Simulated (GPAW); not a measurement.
Here is a GPAW 26.7.0 calculation.

The input run.py:

```python
from ase.calculators.mixing import SumCalculator
from ase.filters import FrechetCellFilter
from ase.io import read, write
from ase.optimize import BFGS
from dftd3.ase import DFTD3
from gpaw import GPAW, PW

atoms = read('GaP.xyz')

calc = GPAW(mode=PW(600),
            xc='PBE',
            kpts={'size': (8, 8, 8), 'gamma': True},
            occupations={'name': 'fermi-dirac', 'width': 0.05},
            nbands=11,
            convergence={'density': 1e-05, 'forces': 0.0001},
            maxiter=150,
            txt='gpaw.txt')
atoms.calc = SumCalculator([calc, DFTD3(method='pbe', damping='d3bj')])
opt = BFGS(FrechetCellFilter(atoms), trajectory='relax.traj', logfile='-')
done = opt.run(fmax=0.02, steps=100)
calc.write('gs.gpw')
write('result.traj', atoms)
print('Converged:', done)
print('Cell:', atoms.cell.cellpar().round(4))
print('Volume:', round(atoms.get_volume(), 4))
print(atoms.get_scaled_positions().round(5))
```

GaP.xyz

```xyz
2
Lattice="0.0000000000 2.7252500000 2.7252500000 2.7252500000 0.0000000000 2.7252500000 2.7252500000 2.7252500000 0.0000000000" Properties=species:S:1:pos:R:3 pbc="T T T"
Ga     0.0000000000      0.0000000000      0.0000000000
P      4.0878750000      4.0878750000      4.0878750000
```

Potentials or basis: GPAW PAW data sets (gpaw-data 1.2.1), pw.

The run is started by

```sh
$ OMP_NUM_THREADS=1 python run.py
```

Problem. Estimate the band gap on the k mesh.

Solution. 1.66 eV, indirect (least direct gap 1.73 eV).

Problem. Predict the space group after relaxing (to 0.05 Å).

Solution. F-43m (No. 216).

Problem. Estimate the relaxed cell.

Solution. a = 3.880 Å, b = 3.880 Å, c = 3.880 Å, α = 60.00°, β = 60.00°, γ = 60.00°.

Problem. What does it give for the relaxed volume?

Solution. 20.65 Å³/atom.

Step by step:
| step | energy change (eV) | largest force (eV/Å) | pressure (GPa) | volume (Å³) |
| --- | --- | --- | --- | --- |
| 1 | 0.0000 | 0.0000 | 1.83 | 40.48 |
| 2 | -0.0020 | 0.0000 | 1.37 | 40.68 |
| 3 | -0.0047 | 0.0000 | 0.03 | 41.29 |

Caveat: the data sets keep Ga 3d, Li 1s and Be 1s frozen, and some such compounds lay over 1.5 % in volume off other programs; the real-space grid changes only in steps as the cell moves. A k mesh can miss the band edges.

The PBE+D3(BJ) cell relaxation behind this (2 atoms in its input) took 29 s (wall time) on one thread of Arm Neoverse V1. The host was shared with other jobs.
